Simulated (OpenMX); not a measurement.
# KBr (Pm-3m) in OpenMX: notebook, part 2 of 2

OpenMX 3.8.5. The steps go on from the part before.

## 3. Density of states, PBE+D4, collinear spin, ferromagnetic start

File run.py:

```python
from ase.io import read
from ase.calculators.openmx import OpenMX
from ase.calculators.mixing import SumCalculator
from dftd4.ase import DFTD4

atoms = read('KBr.cif')

def calculator():
    omx = OpenMX(
        label='KBr',
        command='openmx',
        nohup=True,
        xc='GGA-PBE',
        kpts=(7, 7, 7),
        system_currentdirectory='./',
        data_path='./DFT_DATA13',
        level_of_fileout=0,
        definition_of_atomic_species=[['Br', 'Br8.0-s3p2d2', 'Br_PBE13'], ['K', 'K12.0-s3p2d1', 'K_PBE13']],
        atoms_speciesandcoordinates_unit='Ang',
        atoms_speciesandcoordinates=[['1', 'Br', '0', '0', '0', 3.75, 3.25], ['2', 'K', '0', '0', '0', 4.5, 4.5]],
        scf_spinpolarization='on',
        scf_electronictemperature=580.226,
        scf_energycutoff=300.0,
        scf_maxiter=100,
        scf_eigenvaluesolver='band',
        scf_mixing_type='rmm-diisk',
        scf_init_mixing_weight=0.05,
        scf_min_mixing_weight=0.001,
        scf_max_mixing_weight=0.3,
        scf_mixing_history=25,
        scf_mixing_startpulay=8,
        scf_criterion=1e-08,
        dos_fileout=True,
        dos_erange=(-25.0, 15.0),
        dos_kgrid=(9, 9, 9),
    )
    return SumCalculator([omx, DFTD4(method='pbe')])

atoms.calc = calculator()
print('forces_eV_A', atoms.get_forces().round(6).tolist())
print('energy_eV', round(atoms.get_potential_energy(), 6))
print('dispersion_eV', round(atoms.calc.mixer.calcs[1].get_potential_energy(atoms), 6))
```

File KBr.cif:

```cif
data_KBr
_cell_length_a 4.04349900
_cell_length_b 4.04349900
_cell_length_c 4.04349900
_cell_angle_alpha 90.00000000
_cell_angle_beta 90.00000000
_cell_angle_gamma 90.00000000
_space_group_name_H-M_alt 'Pm-3m'
_space_group_name_Hall '-P 4 2 3'
_space_group_IT_number 221
loop_
_space_group_symop_operation_xyz
'x,y,z'
'-x,-y,-z'
'-y,x,z'
'y,-x,-z'
'-x,-y,z'
'x,y,-z'
'y,-x,z'
'-y,x,-z'
'x,-y,-z'
'-x,y,z'
'-y,-x,-z'
'y,x,z'
'-x,y,-z'
'x,-y,z'
'y,x,-z'
'-y,-x,z'
'z,x,y'
'-z,-x,-y'
'z,-y,x'
'-z,y,-x'
'z,-x,-y'
'-z,x,y'
'z,y,-x'
'-z,-y,x'
'-z,x,-y'
'z,-x,y'
'-z,-y,-x'
'z,y,x'
'-z,-x,y'
'z,x,-y'
'-z,y,x'
'z,-y,-x'
'y,z,x'
'-y,-z,-x'
'x,z,-y'
'-x,-z,y'
'-y,z,-x'
'y,-z,x'
'-x,z,y'
'x,-z,-y'
'-y,-z,x'
'y,z,-x'
'-x,-z,-y'
'x,z,y'
'y,-z,-x'
'-y,z,x'
'x,-z,y'
'-x,z,-y'
loop_
_atom_site_label
_atom_site_type_symbol
_atom_site_symmetry_multiplicity
_atom_site_Wyckoff_symbol
_atom_site_fract_x
_atom_site_fract_y
_atom_site_fract_z
_atom_site_occupancy
Br1 Br 1 b 0.5000000000 0.5000000000 0.5000000000 1
K1 K 1 a 0.0000000000 0.0000000000 0.0000000000 1
```

Potentials or basis: OpenMX 2013 PBE set, Br8.0-s3p2d2, K12.0-s3p2d1, grid cutoff 300 Ry.

The run is started by

```
python run.py > run.log
DosMain KBr.Dos.val KBr.Dos.vec < dos.in
DosMain KBr.Dos.val KBr.Dos.vec < pdos.in
```

Standard output:

```text
Required cutoff energy (Ryd) for 3D-grids = 300.0000
      Used cutoff energy (Ryd) for 3D-grids = 298.1851, 298.1851, 298.1851
  Num. of grids of a-, b-, and c-axes = 42, 42, 42

  Num.Grid1.    42
  Num.Grid2.    42
  Num.Grid3.    42

  Cell_Volume =    446.137292625634 (Bohr^3)
  GridVol     =      0.006021721367 (Bohr^3)
  Cell vectors (bohr) of the grid cell (gtv)
    gtv_a =  0.181931074883,  0.000000000000,  0.000000000000
    gtv_b =  0.000000000000,  0.181931074883,  0.000000000000
    gtv_c =  0.000000000000,  0.000000000000,  0.181931074883
    |gtv_a| =  0.181931074883
    |gtv_b| =  0.181931074883
    |gtv_c| =  0.181931074883

***********************************************************

***********************************************************
                  SCF history at MD= 1
***********************************************************

   SCF=   1  NormRD=  1.000000000000  Uele= -10.384038482719
   SCF=   2  NormRD=  0.721523842009  Uele= -10.378617561066
   SCF=   3  NormRD=  0.630989873977  Uele= -10.368568674022
   SCF=   4  NormRD=  0.422880195297  Uele= -10.346137551199
   SCF=   5  NormRD=  0.303515821009  Uele= -10.337656692742
   SCF=   6  NormRD=  0.224102073694  Uele= -10.334780388852
   SCF=   7  NormRD=  0.166915708729  Uele= -10.334005853447
   SCF=   8  NormRD=  0.086741244119  Uele= -10.333932797462
   SCF=   9  NormRD=  0.016804239041  Uele= -10.334879330304
   SCF=  10  NormRD=  0.008257852659  Uele= -10.334314035042
   SCF=  11  NormRD=  0.002192652160  Uele= -10.334304682596
   SCF=  12  NormRD=  0.001045884984  Uele= -10.334208368878
   SCF=  13  NormRD=  0.000166088158  Uele= -10.334229278683
   SCF=  14  NormRD=  0.000067563281  Uele= -10.334225541169
   SCF=  15  NormRD=  0.000013441185  Uele= -10.334224840860
   SCF=  16  NormRD=  0.000000958326  Uele= -10.334224845001

***********************************************************
        Total energy (Hartree) at MD = 1
***********************************************************

  Uele.        -10.334224845001

  Ukin.         14.552735055913
  UH0.        -793.687018210979
  UH1.           0.008541810461
  Una.         -22.260632638676
  Unl.           6.679144155016
  Uxc0.         -4.173965299501
  Uxc1.         -4.173965342641
  Ucore.       760.171799544110
  Uhub.          0.000000000000
  Ucs.           0.000000000000
  Uzs.           0.000000000000
  Uzo.           0.000000000000
  Uef.           0.000000000000
  UvdW           0.000000000000
  Utot.        -42.883360926297

  Note:
[... 19 lines left out ...]
  (see also PRB 72, 045121(2005) for the energy contributions)

  Chemical potential (Hartree)      -0.195312500000

***********************************************************
           Eigenvalues (Hartree) of SCF KS-eq.
***********************************************************

   Chemical Potential (Hatree) =  -0.19531250000000
   Number of States            =  16.00000000000000
   Eigenvalues
              Up-spin           Down-spin

   kloop=0
   k1=  -0.42857 k2=  -0.42857 k3=  -0.42857

    1   -1.32985998026680  -1.32985996248112
    2   -0.73228988362436  -0.73228986564360
    3   -0.72564429144491  -0.72564426499758
    4   -0.72564427414629  -0.72564424769896
    5   -0.72530124789029  -0.72530122210392
    6   -0.32688281793849  -0.32688277050881
    7   -0.32688272720406  -0.32688267977440
    8   -0.32616656675586  -0.32616651942243
    9   -0.01267370538467  -0.01267360745333
   10   -0.00407699812544  -0.00407689521551
   11   -0.00407673409315  -0.00407663118341
   12    0.06172953105206   0.06172959104524
   13    0.06655759794240   0.06655765289768
   14    0.06655777852907   0.06655783348444
   [... 19 higher levels ...]

   kloop=1
   k1=  -0.42857 k2=  -0.42857 k3=  -0.28571

    1   -1.32977768354935  -1.32977766565158
    2   -0.73506276244708  -0.73506274283204
    3   -0.72610435855560  -0.72610433196916
    4   -0.72467517371689  -0.72467514868802
    5   -0.72379862485734  -0.72379859928910
    6   -0.32666848699415  -0.32666843921360
    7   -0.32632636300930  -0.32632631543243
    8   -0.31110691912681  -0.31110687576304
    9   -0.04053479411945  -0.04053469654307
   10    0.00492723484588   0.00492732103934
   11    0.00792715312515   0.00792724070913
   12    0.03607612375222   0.03607619169877
   13    0.07125698893549   0.07125705016857
   14    0.07375354864494   0.07375361215971
   [... 19 higher levels ...]

   [... 169 further k-points ...]

   kloop=171
   k1=   0.00000 k2=  -0.00000 k3=   0.00000

    1   -1.33089755120032  -1.33089753307853
    2   -0.74477323008636  -0.74477320841096
    3   -0.72170425422149  -0.72170422903846
    4   -0.72170425359854  -0.72170422841549
    5   -0.72170425213792  -0.72170422695490
    6   -0.28498657024986  -0.28498653536961
    7   -0.28498656820812  -0.28498653332785
    8   -0.28498655669914  -0.28498652181886
    9   -0.12714124894135  -0.12714114705006
   10   -0.05699483671767  -0.05699474362887
   11   -0.05699482275571  -0.05699472966696
   12    0.07833537250386   0.07833541858751
   13    0.07833537336253   0.07833541944624
   14    0.07833537424973   0.07833542033340
   [... 19 higher levels ...]

***********************************************************
                   Mulliken populations
***********************************************************

  Total spin moment (muB)  -0.000000000

                    Up spin      Down spin     Sum           Diff
      1   Br      3.747118348  3.747118558   7.494236905  -0.000000210
      2    K      4.252881652  4.252881442   8.505763095   0.000000210

 Sum of MulP: up   =     8.00000 down          =     8.00000
              total=    16.00000 ideal(neutral)=    16.00000

  Decomposed Mulliken populations

    1   Br          Up spin      Down spin     Sum           Diff
            multiple
  s           0    0.978298558  0.978298579   1.956597137  -0.000000021
   sum over m      0.978298558  0.978298579   1.956597137  -0.000000021
  s           1    0.001096538  0.001096534   0.002193072   0.000000004
   sum over m      0.001096538  0.001096534   0.002193072   0.000000004
  s           2    0.002411593  0.002411590   0.004823183   0.000000003
   sum over m      0.002411593  0.002411590   0.004823183   0.000000003
   sum over m+mul  0.981806689  0.981806703   1.963613392  -0.000000013
  px          0    0.914928395  0.914928474   1.829856869  -0.000000079
  py          0    0.914928224  0.914928303   1.829856527  -0.000000079
  pz          0    0.914928277  0.914928356   1.829856633  -0.000000079
   sum over m      2.744784895  2.744785133   5.489570028  -0.000000237
  px          1    0.003201369  0.003201363   0.006402733   0.000000006
  py          1    0.003201300  0.003201294   0.006402594   0.000000006
  pz          1    0.003201310  0.003201304   0.006402613   0.000000006
   sum over m      0.009603979  0.009603962   0.019207941   0.000000017
   sum over m+mul  2.754388874  2.754389094   5.508777969  -0.000000220
  d3z^2-r^2   0    0.003695162  0.003695159   0.007390320   0.000000003
  dx^2-y^2    0    0.003695169  0.003695166   0.007390336   0.000000003
  dxy         0    0.000699304  0.000699304   0.001398608   0.000000000
  dxz         0    0.000699304  0.000699304   0.001398608   0.000000000
  dyz         0    0.000699304  0.000699303   0.001398607   0.000000000
   sum over m      0.009488243  0.009488236   0.018976479   0.000000007
  d3z^2-r^2   1    0.002900451  0.002900445   0.005800895   0.000000006
  dx^2-y^2    1    0.002900539  0.002900533   0.005801072   0.000000006
  dxy         1   -0.001455478 -0.001455480  -0.002910958   0.000000001
  dxz         1   -0.001455476 -0.001455477  -0.002910953   0.000000001
  dyz         1   -0.001455495 -0.001455496  -0.002910992   0.000000001
   sum over m      0.001434541  0.001434524   0.002869065   0.000000017
   sum over m+mul  0.010922784  0.010922761   0.021845545   0.000000024

    2    K          Up spin      Down spin     Sum           Diff
            multiple
  s           0    1.006186490  1.006186483   2.012372972   0.000000007
   sum over m      1.006186490  1.006186483   2.012372972   0.000000007
  s           1    0.089218618  0.089218557   0.178437175   0.000000061
   sum over m      0.089218618  0.089218557   0.178437175   0.000000061
  s           2    0.001394080  0.001394078   0.002788158   0.000000002
   sum over m      0.001394080  0.001394078   0.002788158   0.000000002
   sum over m+mul  1.096799188  1.096799117   2.193598305   0.000000071
  px          0    1.000885221  1.000885216   2.001770438   0.000000005
  py          0    1.000885208  1.000885204   2.001770412   0.000000005
  pz          0    1.000885214  1.000885210   2.001770424   0.000000005
   sum over m      3.002655644  3.002655630   6.005311274   0.000000014
  px          1    0.022255818  0.022255788   0.044511606   0.000000030
  py          1    0.022255961  0.022255931   0.044511892   0.000000030
  pz          1    0.022255959  0.022255929   0.044511888   0.000000030
   sum over m      0.066767739  0.066767648   0.133535387   0.000000091
   sum over m+mul  3.069423382  3.069423278   6.138846660   0.000000105
  d3z^2-r^2   0    0.009128654  0.009128649   0.018257303   0.000000005
  dx^2-y^2    0    0.009128639  0.009128634   0.018257273   0.000000005
  dxy         0    0.022800588  0.022800580   0.045601169   0.000000008
  dxz         0    0.022800574  0.022800566   0.045601139   0.000000008
  dyz         0    0.022800627  0.022800619   0.045601245   0.000000008
   sum over m      0.086659082  0.086659047   0.173318129   0.000000035
   sum over m+mul  0.086659082  0.086659047   0.173318129   0.000000035

***********************************************************
       xyz-coordinates (Ang) and forces (Hartree/Bohr)
***********************************************************

<coordinates.forces
  2
    1    Br     2.02175   2.02175   2.02175  -0.000000000021 -0.000000000000  0.000000000000
    2     K     0.00000   0.00000   0.00000   0.000000000022 -0.000000000000 -0.000000000000
coordinates.forces>

***********************************************************
       Fractional coordinates of the final structure
***********************************************************

     1     Br     0.50000000000000   0.50000000000000   0.50000000000000
     2      K     0.00000000000000   0.00000000000000   0.00000000000000
```

Wall time 3.5 min (1 thread of Arm Neoverse V2, shared host); peak memory 1.8 GiB.

What came out:

```yaml
Free_energy: -1167.1890 eV
Band_gap_on_the_k_mesh: 4.05 eV, indirect (least direct gap 4.30 eV)
Net_moment: 0.00 μB per cell
Mulliken_charges: Br -0.49; K +0.49 e
Dispersion_energy_per_atom: -0.137 eV
```

States per cell in windows of 1 eV (zero at the valence-band top; states under -8 eV left out):
```tsv
from (eV)	up	down	Br1_p	K2_d	K2_s	K2_p	Br1_d	Br1_s
-8.0	0.00	0.00	0.00	0.00	0.00	0.00	0.00	0.00
-7.0	0.00	0.00	0.00	0.00	0.00	0.00	0.00	0.00
-6.0	0.00	0.00	0.00	0.00	0.00	0.00	0.00	0.00
-5.0	0.00	0.00	0.00	0.00	0.00	0.00	0.00	0.00
-4.0	0.00	0.00	0.00	0.00	0.00	0.00	0.00	0.00
-3.0	0.00	0.00	0.00	0.00	0.00	0.00	0.00	0.00
-2.0	1.29	1.29	2.27	0.08	0.15	0.07	0.01	0.00
-1.0	1.56	1.56	2.95	0.07	0.03	0.06	0.02	0.00
0.0	0.00	0.00	0.01	0.00	0.00	0.00	0.00	0.00
1.0	0.00	0.00	0.00	0.00	0.00	0.00	0.00	0.00
2.0	0.00	0.00	0.00	0.00	0.00	0.00	0.00	0.00
3.0	0.00	0.00	0.00	0.00	0.00	0.00	0.00	0.00
4.0	0.05	0.05	0.01	0.00	0.10	0.00	0.00	0.00
5.0	0.29	0.29	0.03	0.14	0.36	0.03	0.06	0.00
6.0	1.11	1.11	0.09	1.03	0.60	0.28	0.29	0.01
7.0	1.23	1.23	0.08	1.46	0.11	0.55	0.28	0.02
```

Caveat: Mulliken charges move with the basis; an odd mesh through Γ misses points on the zone boundary, where band edges often lie; the basis of atomic orbitals isn't converged, which shifts pressures, moduli and gaps.
